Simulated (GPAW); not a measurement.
The system is Ti3Sn.

```
Sn Ti
1.0
     0.00000    3.30520    3.30520
     3.30520    0.00000    3.30520
     3.30520    3.30520    0.00000
Sn Ti
1 3
Cartesian
  3.3052 3.3052 3.3052
  0.0000 0.0000 0.0000
  1.6526 1.6526 1.6526
  4.9578 4.9578 4.9578
```

Measurements of this composition are mostly on another form, of space group No. 194.

- Program: GPAW 26.7.0
- Task: relaxation of cell and atoms
- Functional: PBEsol
- Dispersion: D3(BJ)
- Potentials or basis: PAW data sets generated in the run's folder for this functional
- Cutoff: 600 eV
- Basis: pw
- k mesh: 7 × 7 × 7
- Occupations: fermi-dirac, width 0.05 eV
- Spin: no spin polarisation

At the start: pressure -10.9 GPa; volume 18.05 Å³/atom.

Q: Where does the relaxation end?

A: Over 4 steps the energy falls by 52.9 meV/atom and the volume is 16.45 Å³/atom (-8.9 %); space group Fm-3m (No. 225, to 0.05 Å).

Step by step:
```tsv
step	energy change (eV)	largest force (eV/Å)	pressure (GPa)	volume (Å³)
1	0.0000	0.0000	-10.85	72.21
2	-0.0562	0.0000	-9.59	71.27
3	-0.2068	0.0000	1.23	65.17
4	-0.2115	0.0000	-0.10	65.79
```

Final structure:
```
Sn Ti
1.0
     0.00000    3.20405    3.20405
     3.20405    0.00000    3.20405
     3.20405    3.20405    0.00000
Sn Ti
1 3
Direct
  0.50000 0.50000 0.50000
  0.00000 0.00000 0.00000
  0.25000 0.25000 0.25000
  0.75000 0.75000 0.75000
```

Caveat: the real-space grid changes only in steps as the cell moves; pairwise dispersion overbinds metals, which lowers pressure and volume.

The PBEsol+D3(BJ) cell relaxation behind this (4 atoms in its input) needed 1.7 min on one thread of AMD EPYC 9R45 (Zen 5). The host was shared with other jobs.
